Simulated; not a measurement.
**SrCuGe: strain energy, fitted**

SrCuGe, P-6m2, a = 4.239 Å, c = 4.587 Å. The structure is a Materials Project entry; whether it is the stable form wasn't checked. The program: PBE, PAW, 420 eV, Γ-centred 12×12×10 mesh on 3 atoms, Gaussian smearing 0.10 eV; no spin polarisation. Series: biaxial strain in the a-b plane, c and atoms relaxed; x is the strain in per cent. y is the free energy over the unstrained cell, V0 = 23.799 Å³/atom.

| x (%) | y (meV/atom) |
| --- | --- |
| -4.5 | ? |
| -3.0 | 14.55 |
| -1.5 | 3.40 |
| 0.0 | 0.00 |
| 1.5 | 2.85 |
| 3.0 | 10.59 |
| 4.5 | 20.02 |

Fit y = c2 x² + c3 x³ to the other rows, turn c2 into a modulus, and predict the missing energy.

Least squares on the rows shown. y = 1.3758 x² − 0.084132 x³. In eV per unit strain² c2 is 13.76; M is the biaxial modulus (E = M V0 ε²): 13.76 × 160.2 / (23.799) = 93 GPa. With a term in x⁴ added, the coefficient of x² becomes 1.447, 5 % more, which shows how far this figure hangs on the form. At x = -4.5 the fit asked for gives 35.53 meV/atom. The run gave 36.12 meV/atom, so the fit is 0.59 meV/atom too low, 1.6 % of the span of the series, against an rms of 0.23 meV/atom on the fitted rows. The row lies outside the fitted range. With a term in x⁴ added, a fit to the same known rows predicts 33.57 meV/atom, further off still.

Wall-clock times with 3 atoms in the input, where recorded: PBE single point, 24 s; PBE cell relaxation (6 runs), 89 s to 2.4 min each. They ran on one thread (processor not recorded). This isn't a like-for-like benchmark. The program was a development build.
